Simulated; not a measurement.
## Ti films: biaxial stress and wafer bow

Plane-wave DFT, r2SCAN, scalar-relativistic PAW potentials, cutoff 500 eV, no spin-orbit coupling; no spin polarisation. Ti in space group P6_3/mmc, strained equally along a and b of the conventional cell, with c and the atoms relaxed within the symmetry (a film with c along the normal). Stress is the in-plane mean, tension positive.

```tsv
strain (%)	stress (GPa)	E − E(0) (meV/atom)
-3.0	?	22.0
-2.0	-4.60	9.6
-1.0	-2.22	2.3
+0.0	0.01	0.0
+1.0	2.12	2.4
+2.0	4.12	9.2
+3.0	5.95	20.2
```

Fit the stress, get the biaxial modulus and predict the missing row.

A parabola through the given rows is σ = 0.02 + 2.176 ε -0.0655 ε² GPa (ε in %), so M = dσ/dε = 218 GPa at zero. It predicts -7.10 GPa at -3.0 %; the run gave -7.04 GPa. The miss is 0.06 GPa, so the fit holds even one step beyond its range. The negative square term means that the film is stiffer in compression than in tension. The energies check it: E/V = Mε² at small strain, and a cubic fit with V = 17.30 Å³/atom gives M = 217 GPa, in agreement.

How much does a 50 nm film at -0.3 % strain bow a 300 mm Si(001) wafer 775 μm thick?

The fit, without its small constant, gives σ = -0.66 GPa. Stoney's formula, κ = 6σt_f/(M_s t_s²) with M_s = 180.5 GPa for Si(001) (literature), gives |κ| = 1.83×10⁻³ m⁻¹ and a bow κr²/2 = 20.5 μm at r = 150 mm, with the film side convex (compression pushes the centre up). This assumes a single-crystal or fully textured, unrelaxed film at 0 K.

The cell has no gap in any row, so the stresses hang on mesh and smearing.

Cost: about 20 core-minutes for the runs cited, on Intel Xeon Processor @ 2.50GHz (Skylake/Cascade Lake) (shared hosts).

The stress response is nearly linear but consistently asymmetric: at each strain magnitude, compression produces a larger stress than tension. This is ordinary bond anharmonicity. Shortening the in-plane Ti–Ti contacts raises the kinetic energy and overlap repulsion steeply, whereas stretching them weakens the metallic d bonding and softens the restoring force. The energies show the same asymmetry at the two larger strain magnitudes but not at ±1.0 %, where the difference is small and reversed.

Because c is free to relax, the modulus of 218 GPa includes the Poisson response along the normal and is softer than that of a film clamped in thickness. Hexagonal symmetry makes the basal plane elastically isotropic in the linear regime, so the small-strain modulus doesn't depend on how basal-textured grains are rotated about the normal. The stresses at the ends of the range describe ideal elastic loading, not film strength, since a small periodic cell held in its symmetry can't yield by dislocation glide or twinning.
